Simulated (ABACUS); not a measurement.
# KNbO3 (P4mm) in ABACUS: further runs

One crystal, KNbO3, is run at these levels: PBE; tasks: equation of state.

Everything below comes from runs of ABACUS 3.10.1. Logs are shortened: lines on timing, memory, paths and dates and some standing lists are left out, and cuts for length are marked.

## (1) The structure

It takes space group P4mm (No. 99, tetragonal). Conventional cell: a = 3.996 Å, b = 3.996 Å, c = 4.063 Å, α = 90.00°, β = 90.00°, γ = 90.00°. Nb (site symmetry 4mm) is surrounded by 5 O at 1.85 to 2.00 Å. Around K (site symmetry 4mm) lie 12 O at 2.79 to 2.91 Å. O (site symmetry 2mm) has 2 Nb at 2.00 Å as nearest neighbours. O (site symmetry 4mm) has 1 Nb at 1.85 Å as nearest neighbours.

Measurements of this composition are mostly on another form, of space group No. 38.

## (2) Equation of state, PBE, 12.20 Å³/atom (volume scaled by 0.94)

File INPUT:

```
INPUT_PARAMETERS
suffix              KNbO3
calculation         scf
basis_type          lcao
pseudo_dir          ./
orbital_dir         ./
symmetry            1
dft_functional      pbe
ecutwfc             100
pseudo_rcut         10
nspin               1
nbands              24
ks_solver           genelpa
smearing_method     fd
smearing_sigma      0.00367493
scf_thr             1e-07
scf_nmax            100
mixing_type         broyden
mixing_beta         0.7
cal_force           1
cal_stress          1
out_mul             1
```

File STRU:

```
ATOMIC_SPECIES
Nb 92.9064 Nb.upf
K 39.0983 K.upf
O 15.9990 O.upf

NUMERICAL_ORBITAL
Nb_confined-atom_7au_4s3p3d1f.orb
K_confined-atom_10au_4s3p2d1f.orb
O_confined-atom_6au_3s3p2d1f.orb

LATTICE_CONSTANT
1.8897261246

LATTICE_VECTORS
3.9144260904 0.0000000000 0.0000000000
0.0000000000 3.9144260904 0.0000000000
0.0000000000 0.0000000000 3.9800583597

ATOMIC_POSITIONS
Direct

Nb
0.0
1
0.5000000000 0.5000000000 0.5000000000 1 1 1

K
0.0
1
0.0000000000 0.0000000000 0.0180000000 1 1 1

O
0.0
3
0.0000000000 0.5000000000 0.5400000000 1 1 1
0.5000000000 0.0000000000 0.5400000000 1 1 1
0.5000000000 0.5000000000 0.0440000000 1 1 1
```

File KPT:

```
K_POINTS
0
Gamma
7 7 7 0 0 0
```

Potentials or basis: PseudoDojo NC SR 0.4.1 PBE standard, TZDP LCAO (the cutoffs set its grid).

Command:

```console
OMP_NUM_THREADS=1 mpirun -np 4 abacus > log
```

running log:

```text
ABACUS v3.10.1

               Atomic-orbital Based Ab-initio Computation at UStc

 ------------------------------------------------------------------------------------

 READING GENERAL INFORMATION
                           global_out_dir = OUT.KNbO3/
                           global_in_card = INPUT
                               pseudo_dir = ./
                              orbital_dir = ./
                                    DSIZE = 4
                                    GSIZE = 1

 READING UNITCELL INFORMATION
                                    ntype = 3
                  lattice constant (Bohr) = 1.88973
              lattice constant (Angstrom) = 1

 READING ATOM TYPE 1
                               atom label = Nb
                      L=0, number of zeta = 4
                      L=1, number of zeta = 3
                      L=2, number of zeta = 3
                      L=3, number of zeta = 1
             number of atom for this type = 1

 READING ATOM TYPE 2
                               atom label = K
                      L=0, number of zeta = 4
                      L=1, number of zeta = 3
                      L=2, number of zeta = 2
                      L=3, number of zeta = 1
             number of atom for this type = 1

 READING ATOM TYPE 3
                               atom label = O
                      L=0, number of zeta = 3
                      L=1, number of zeta = 3
                      L=2, number of zeta = 2
                      L=3, number of zeta = 1
             number of atom for this type = 3

                        TOTAL ATOM NUMBER = 5
DIRECT COORDINATES
    atom                   x                   y                   z     mag                  vx                  vy                  vz
taud_Nb1            0.5000000000        0.5000000000        0.5000000000  0.0000        0.0000000000        0.0000000000        0.0000000000
taud_K1            0.0000000000        0.0000000000        0.0180000000  0.0000        0.0000000000        0.0000000000        0.0000000000
taud_O1            0.0000000000        0.5000000000        0.5400000000  0.0000        0.0000000000        0.0000000000        0.0000000000
taud_O2            0.5000000000        0.0000000000        0.5400000000  0.0000        0.0000000000        0.0000000000        0.0000000000
taud_O3            0.5000000000        0.5000000000        0.0440000000  0.0000        0.0000000000        0.0000000000        0.0000000000

                          Volume (Bohr^3) = 411.55
                             Volume (A^3) = 60.9853

 Lattice vectors: (Cartesian coordinate: in unit of a_0)
             +3.91443                  +0                  +0
                   +0            +3.91443                  +0
                   +0                  +0            +3.98006
 Reciprocal vectors: (Cartesian coordinate: in unit of 2 pi/a_0)
            +0.255465                  -0                  +0
                   -0           +0.255465                  -0
                   +0                  -0           +0.251253
 The esolver type has been set to : ksdft_lcao

                PAO radial cut off (Bohr) = 10

 Read in pseudopotential file is Nb.upf
                     pseudopotential type = NC
          exchange-correlation functional = PBE
                 nonlocal core correction = 1
                        valence electrons = 13
                                     lmax = 2
                           number of zeta = 4
                     number of projectors = 6
                           L of projector = 0
                           L of projector = 0
                           L of projector = 1
                           L of projector = 1
                           L of projector = 2
                           L of projector = 2
                PAO radial cut off (Bohr) = 10

 Read in pseudopotential file is K.upf
                     pseudopotential type = NC
          exchange-correlation functional = PBE
                 nonlocal core correction = 1
                        valence electrons = 9
                                     lmax = 2
                           number of zeta = 3
                     number of projectors = 6
                           L of projector = 0
                           L of projector = 0
                           L of projector = 1
                           L of projector = 1
                           L of projector = 2
                           L of projector = 2
                PAO radial cut off (Bohr) = 10

 Read in pseudopotential file is O.upf
                     pseudopotential type = NC
          exchange-correlation functional = PBE
                 nonlocal core correction = 1
                        valence electrons = 6
                                     lmax = 2
                           number of zeta = 2
[... 114 lines left out ...]
                                    ibrav = 5
[... 22 lines left out ...]
[... K-POINTS DIRECT COORDINATES: 40 rows ...]

           k-point number in this process = 40
       minimum distributed K point number = 40
[... stars of the k points ...]

[... K-POINTS CARTESIAN COORDINATES: 40 rows ...]

[... K-POINTS DIRECT COORDINATES: 40 rows ...]

 SETUP PLANE WAVES FOR WAVE FUNCTIONS
     energy cutoff for wavefunc (unit:Ry) = 100
              fft grid for wave functions = [ 48, 48, 48 ]
                    number of plane waves = 8321
                         number of sticks = 489

 PARALLEL PW FOR WAVE FUNCTIONS
     PROC   COLUMNS(POT)             PW
        1            122           2080
        2            122           2080
        3            123           2081
        4            122           2080
 --------------- sum -------------------
        4            489           8321

 SET NONLOCAL PSEUDOPOTENTIAL PROJECTORS
 SET NONLOCAL PSEUDOPOTENTIAL PROJECTORS
 SET NONLOCAL PSEUDOPOTENTIAL PROJECTORS
 max number of nonlocal projetors among all species is 6

 -------------------------------------------
 SELF-CONSISTENT
 -------------------------------------------

 SETUP SEARCHING RADIUS FOR PROGRAM TO SEARCH ADJACENT ATOMS
                  longest orb rcut (Bohr) = 10
   longest nonlocal projector rcut (Bohr) = 1.66
                     search radius (Bohr) = 23.3
              searching radius is (Bohr)) = 23.3
         searching radius unit is (Bohr)) = 1.89
                         PeriodicBoundary = 1
                        Radius(unit:lat0) = 12.3
                                   glayer = [ 5, 5, 5 ]
                             glayer_minus = [ 4, 4, 4 ]

Find the coordinate range of the input atom(unit:lat0).
                                  min_tau = [ -15.7, -15.7, -15.8 ]
                                  max_tau = [ 17.6, 17.6, 18.1 ]
                                BoxNumber = [ 9, 9, 9 ]

 SETUP EXTENDED REAL SPACE GRID FOR GRID INTEGRATION
                          real space grid = [ 48, 48, 48 ]
                 big cell numbers in grid = [ 12, 12, 12 ]
             meshcell numbers in big cell = [ 4, 4, 4 ]
                        extended fft grid = [ 17, 17, 16 ]
                dimension of extened grid = [ 47, 47, 45 ]
                            UnitCellTotal = 125
              Atom number in sub-FFT-grid = 5
    Local orbitals number in sub-FFT-grid = 152
                                ParaV.nnr = 215648

                                 init_chg = atomic

 LCAO ALGORITHM --------------- ION=   1  ELEC=   1--------------------------------

 Density error is 0.160588307409
----------------------------------------------------------
     Energy           Rydberg                 eV
----------------------------------------------------------
 E_KohnSham     -283.3072638479      -3854.5930731213
 E_Harris       -281.8114178250      -3834.2410438786
 E_Fermi        0.8071629243         10.9820149850
----------------------------------------------------------
[... 124 lines left out ...]
 Density error is 3.71790129025e-08
----------------------------------------------------------
     Energy           Rydberg                 eV
----------------------------------------------------------
 E_KohnSham     -284.3267848930      -3868.4643685647
 E_KS(sigma->0) -284.3267848929      -3868.4643685639
 E_Harris       -284.3267845998      -3868.4643645753
 E_band         -13.9801574794       -190.2098006566
 E_one_elec     -66.6423151547       -906.7152140153
 E_Hartree      56.3285180772        766.3888057465
 E_xc           -64.2928848903       -874.7495753660
 E_Ewald        -209.7201029251      -2853.3883849281
 E_entropy(-TS) -0.0000000001        -0.0000000018
 E_descf        0.0000000000         0.0000000000
 E_exx          0.0000000000         0.0000000000
 E_Fermi        0.7442082236         10.1254723396
----------------------------------------------------------

 charge density convergence is achieved
 final etot is -3868.4643686 eV
 EFERMI = 10.12547234 eV

 STATE ENERGY(eV) AND OCCUPATIONS    NSPIN == 1
 1/40 kpoint (Cartesian) = 0.0000 0.0000 0.0000 (1739 pws)
       1       -45.3626     0.00583090
       2       -21.6661     0.00583090
       3       -21.5041     0.00583090
       4       -21.5041     0.00583090
       5       -18.1095     0.00583090
       6       -8.04295     0.00583090
[... 146 lines left out ...]
      23        13.0172    3.56152e-27
      24        15.9040    2.99945e-52

[... levels at 34 further k points ...]

 correction force for each atom along direction 1 is -0.000649448
 correction force for each atom along direction 2 is -3.72697e-05
 correction force for each atom along direction 3 is 9.60042e-07
------------------------------------------------------------------------------------------
 TOTAL-FORCE (eV/Angstrom)
------------------------------------------------------------------------------------------
                       Nb1         0.0000000000         0.0000000000         0.9437189462
                        K1         0.0000000000         0.0000000000         0.0017020147
                        O1         0.0000000000         0.0000000000         0.1336596586
                        O2         0.0000000000         0.0000000000         0.1336596586
                        O3         0.0000000000         0.0000000000        -1.2127402781
------------------------------------------------------------------------------------------

----------------------------------------------------------------
 TOTAL-STRESS (KBAR)
----------------------------------------------------------------
       156.3451061652         0.0000000000         0.0000000000
         0.0000000000       156.3451061652         0.0000000000
         0.0000000000         0.0000000000       189.8653620670
----------------------------------------------------------------
 TOTAL-PRESSURE: 167.518525 KBAR

 --------------------------------------------
 !FINAL_ETOT_IS -3868.4643685647442908 eV
 --------------------------------------------
```

Run time: 45 s. Hardware: 4 MPI ranks of Intel Xeon Platinum 8259CL at 2.50GHz (Skylake/Cascade Lake), shared host; peak memory 0.92 GiB.

Results:

```
Free energy            : -3868.4644 eV
Pressure               : 16.8 GPa
Largest force          : 1.213 eV/Å
Band gap on the k mesh : 1.78 eV, indirect (least direct gap 2.56 eV)
Mulliken charges       : Nb +1.40; K +0.95; O -0.70, -0.88, -0.76 e
```

Caveat: the atomic orbitals were generated for these runs and aren't a published set; Mulliken charges move with the basis; the orbitals of K, Rb and Cs are too short, which can make volumes 7 to 10 % small; an odd mesh through Γ misses points on the zone boundary, where band edges often lie; the basis of atomic orbitals isn't converged, which shifts pressures, moduli and gaps; forces of over 1 eV/Å show positions far from the minimum, so gaps and moduli don't describe the material at rest.

(Continued in part 2 of 2.)
